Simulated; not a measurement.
TlF

Computed with an electronic-structure code (plane waves, PAW, 420 eV cutoff): PBE with spin–orbit coupling, two-component spinors, Γ-centred 8×8×8 mesh, 0.05 eV Gaussian smearing. The datasets are the program's generated set soft_2.

```
Tl F
1.0
    -2.00446    2.00446    2.84674
     2.00446   -2.00446    2.84674
     2.00446    2.00446   -2.84674
Tl F
1 1
Direct
  0.00000 0.00000 0.00000
  0.50000 0.50000 0.00000
```

The chain of runs began from a cell as deposited in COD, expanded in volume. The relaxation kept the space group but changed the cell's proportions, one axis by 8 % at equal volume, so the results may not describe the measured structure. The database's entry of this formula in the relaxed cell's space group, I4/mmm, has axes of 3.804 × 3.804 × 6.120 Å and 22.14 Å³/atom (1970), the relaxed one 4.009 × 4.009 × 5.693 Å and 22.88.

Cell and atoms are those of this level's equilibrium.

The cell has space group I4/mmm (read at 0.01 Å). In it the stress is 0.04, 0.04, -0.08, 0.00, 0.00, 0.00 GPa, so the shape isn't fully relaxed, and the largest force component 0.000 eV/Å. Each change below starts from this cell, without further relaxation. Stress is in GPa, positive in compression, in the order xx, yy, zz, yz, xz, xy; energies are counted from the cell above.

Q: A single strain component, atoms carried along, gave the stress 0.04, 0.03, -0.08, 0.13, 0.00, 0.00. Which component, and about how large?

A: An engineering strain of -2 % in yz; the energy changes by 0.4 meV per cell.

1 move too small to change the energy by 0.15 meV is left out.

The relaxed cell is almost cubic rock salt in a body-centred tetragonal setting: its axial ratio lies close to the square root of two, and the residual stress, compressive in the plane and tensile along z, pushes it further that way. The database cell is distinctly elongated along z. TlF is known for distorted rock-salt structures, commonly linked to the Tl 6s² lone pair. Here both ions sit on inversion centres, which forbids the on-site s–p mixing that would make the lone pair stereochemically active, so the missing distortion probably reflects this constraint at least in part.

The yz shear meets a small positive restoring stress, so the lattice is soft but stable against this strain. To first order the shear bends the Tl–F–Tl angles without changing the nearest-neighbour distances, which leaves mainly electrostatics and weaker second-neighbour repulsion to resist it. Because the strain preserves the inversion centres, it doesn't probe the off-centre displacements through which the lone pair would act.

Timing: of two timed runs behind this (inputs of 2 atoms), the shorter needed 8.9 s of wall time and the longer 19 s, on 4 threads of Arm Neoverse V2. Of these: PBE single point with spin-orbit coupling, 8.9 s. Launch command: `dft run input.yaml --threads 4 --pin off --max-ram 7168MiB --backend cpu --events-out ev --progress --plain --runs-dir out`. The hosts were shared with other jobs. The program was a development build.
